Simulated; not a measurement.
**Band transport in Ti2AlC**

Method: DFT PBEsol, scalar-relativistic, plane waves, PAW. Settings: 420 eV plane-wave cutoff, Γ-centred 12×12×4 mesh, Fermi-Dirac smearing of 0.15 eV. No spin polarisation.

The cell, relaxed at this level:
```yaml
crystal:
  lattice:
    - [3.03613, 0.00000, 0.00000]
    - [-1.51806, 2.62936, 0.00000]
    - [0.00000, 0.00000, 13.64881]
  atoms:
    - { symbol: Ti, position: [0.33333, 0.66667, 0.08354] }
    - { symbol: Ti, position: [0.66667, 0.33333, 0.58354] }
    - { symbol: Ti, position: [0.66667, 0.33333, 0.91646] }
    - { symbol: Ti, position: [0.33333, 0.66667, 0.41646] }
    - { symbol: Al, position: [0.33333, 0.66667, 0.75000] }
    - { symbol: Al, position: [0.66667, 0.33333, 0.25000] }
    - { symbol: C, position: [0.00000, 0.00000, 0.00000] }
    - { symbol: C, position: [0.00000, 0.00000, 0.50000] }
```

In a metal these results depend on the k mesh and the smearing.

Constant relaxation time and rigid bands. The levels are interpolated over the whole zone and filled by a Fermi function at the stated temperature, with the chemical potential set by the electron count. Seebeck coefficients of a few μV/K are small differences and uncertain even in sign.

Q: Give the Drude plasma energies, the density of states at the chemical potential and σ/τ at 300 K.

A:
* Plasma energy xx, yy, zz: 4.43, 4.43, 2.12 eV
* Density of states (thermally broadened): 2.54 states/eV/cell
* Conductivity over τ, xx, yy, zz: 4.0, 4.0, 0.9 ×10²⁰ (Ω·m·s)⁻¹

Q: And the Seebeck coefficient (μV/K)?

A:
```
T (K) Sxx Syy Szz
  300   4.9   4.9   -5.4
  600  10.2  10.2  -12.5
  900  15.5  15.5  -20.1
```

Whether Ti2AlC exists in this form wasn't checked.

Cost: 1 run of about 12 core-minutes, on Arm Neoverse V2 (shared hosts).